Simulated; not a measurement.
## Lattice dynamics at Γ of ScCuO₂ (R-3m)

Perturbation theory with PBEsol on the PBEsol cell, ground state and force constants on an 8×8×8 mesh. Calculated for a static, non-magnetic cell.

The symmetry is R-3m (No. 166, trigonal); a = 3.202 Å, c = 16.932 Å in the conventional setting, 12.53 Å³ an atom. Sc has 6 O at 2.11 Å; Cu has 2 O at 1.81 Å; O has 1 Cu at 1.81 Å and 3 Sc at 2.11 Å.

```yaml
crystal:
  lattice:
    - [1.60112, 0.92441, 5.64412]
    - [-1.60112, 0.92441, 5.64412]
    - [0.00000, -1.84881, 5.64412]
  atoms:
    - { symbol: Sc, position: [0.50000, 0.50000, 0.50000] }
    - { symbol: Cu, position: [0.00000, 0.00000, 0.00000] }
    - { symbol: O, position: [0.10700, 0.10700, 0.10700] }
    - { symbol: O, position: [0.89300, 0.89300, 0.89300] }
```

Optical modes without the longitudinal term:

| ω (cm⁻¹) | degeneracy | IR intensity, summed over the level ((D/Å)²/amu) |
| --- | --- | --- |
| 134 | 2 | 0.54 |
| 334 | 1 | 4.16 |
| 349 | 2 | 51.10 |
| 386 | 2 | 0.00 |
| 631 | 1 | 17.36 |
| 693 | 1 | 0.00 |

The zone-centre optical frequencies run from 134 to 693 cm⁻¹, none imaginary (the rest of the zone wasn't tested). With the long-range field the highest mode reaches 736 cm⁻¹. Of the real levels 4 are infrared active, the strongest at 349 cm⁻¹.

The electronic dielectric tensor ε∞ is 6.39 along x and y, 5.58 along z. With the ions relaxed, ε⁰ is 15.9 along x and y, 9.0 along z. Born charges, averaged over directions: Sc +4.04, Cu +0.62, O -2.33 e.

For comparison, on the r2SCAN cell the mean ε∞ is 5.51 with r2SCAN (ground state on 8×8×8; least gap 2.47 eV), 5.99 with PBE (ground state on 8×8×8; least gap 2.23 eV).

Time and hardware: 8 timed runs behind this needed 3.9 s to 5.1 min of wall time each (median 17 s), on 2 threads (processor not recorded). Of these: PBE band structure (4 atoms), 3.9 s; r2SCAN single point (4 atoms), 8.8 s; PBE relaxation (4 atoms), 12 s; PBEsol relaxation (4 atoms), 13 s; r2SCAN relaxation (4 atoms), 20 s; PBEsol phonon run, 2.2 min. This isn't a like-for-like benchmark. The program was a development build.
